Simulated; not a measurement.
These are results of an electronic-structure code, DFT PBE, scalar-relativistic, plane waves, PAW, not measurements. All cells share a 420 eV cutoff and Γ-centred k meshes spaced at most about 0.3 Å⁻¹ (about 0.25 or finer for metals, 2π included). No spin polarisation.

These are static total energies at zero pressure.

Question: Which of these relaxed structures of AlRh is the lowest in energy?
A. Space group P-6m2 (No. 187), hexagonal, a = 2.941 Å, c = 3.822 Å. Al has 6 Rh at 2.56 Å and 6 Al at 2.94 Å; Rh is surrounded by 6 Al at 2.56 Å and 6 Rh at 2.94 Å.
B. Space group P-3m1 (No. 164), trigonal, a = 3.948 Å, c = 5.351 Å. Al is surrounded by 3 Rh at 2.40 Å, 3 Al at 2.66 Å and 3 Rh at 3.11 Å; Rh has 3 Al at 2.40 Å, 1 Rh at 2.48 Å, 1 Rh at 2.87 Å and 3 Al at 3.11 Å.

Answer: A. The other, B, lies 0.70 eV/atom higher. Counting all near atoms (those within 1.25 times the shortest distance at each site; a plus sign parts nearer from farther groups): A has Al 6+6, Rh 6+6; B has Al 3+3, Rh 4+1. Both come from invented guesses. Shaken at random and relaxed again, B falls into a cell with the caesium chloride type, space group Pm-3m (No. 221), 0.99 eV/atom lower and the lowest form computed, so it is a saddle point or a shallow minimum.

Cells without such a test can be saddle points. Some structure types and database cells were kept out of the candidates from the start, so a known form may be missing.
